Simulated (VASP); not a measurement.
The system is TbO2.

```xyz
3
Lattice="0.0000 2.6100 2.6100 2.6100 0.0000 2.6100 2.6100 2.6100 0.0000" Properties=species:S:1:pos:R:3 pbc="T T T"
Tb    0.0000    0.0000    0.0000
O     3.9150    3.9150    3.9150
O     1.3050    1.3050    1.3050
```

Base run:

```yaml
Program: VASP 6.6.1
Functional: PW91
Potentials_or_basis: VASP PAW PBE potentials, release 64 (Tb, O)
Cutoff: 520 eV
k_mesh: 7 × 7 × 7
Occupations: fermi-dirac, width 0.05 eV
Spin: collinear spin, ferromagnetic start
Starting_moments: "[6.0, 0.0, 0.0] μB"
```

Its results: band gap on the k mesh 0.27 eV, indirect (least direct gap 0.32 eV); pressure 13.5 GPa; net moment 6.99 μB per cell; site moments Tb +6.15; O +0.30 μB.

**Question.** The run is repeated on the same cell with these changes: functional from PW91 to revPBE. What comes out?

**Answer.** Band gap on the k mesh 0.34 eV, indirect (least direct gap 0.39 eV); pressure 16.9 GPa; net moment 6.99 μB per cell; site moments Tb +6.16; O +0.30 μB.

revPBE binds less tightly than PW91, so the same cell stands under more pressure.

Caveats: the magnetic or orbital state may not be the lowest; the PAW data sets were made with another functional, which shifts forces and pressure a little; spin-orbit coupling is left out, which moves the levels of the heavy elements; the mesh misses the band edges, which the band path finds closer together; without U or exact exchange the f levels are misplaced, which can shift volumes.

Wall time of the runs with 3 atoms in the input: revPBE band structure, 3.2 min; PW91 band structure, 4.2 min. They ran on one MPI rank of Intel Xeon 6975P-C (Granite Rapids). Launch command: `mpirun -np 1 vasp_std > vasp.out`. This isn't a like-for-like benchmark. The hosts were shared with other jobs.
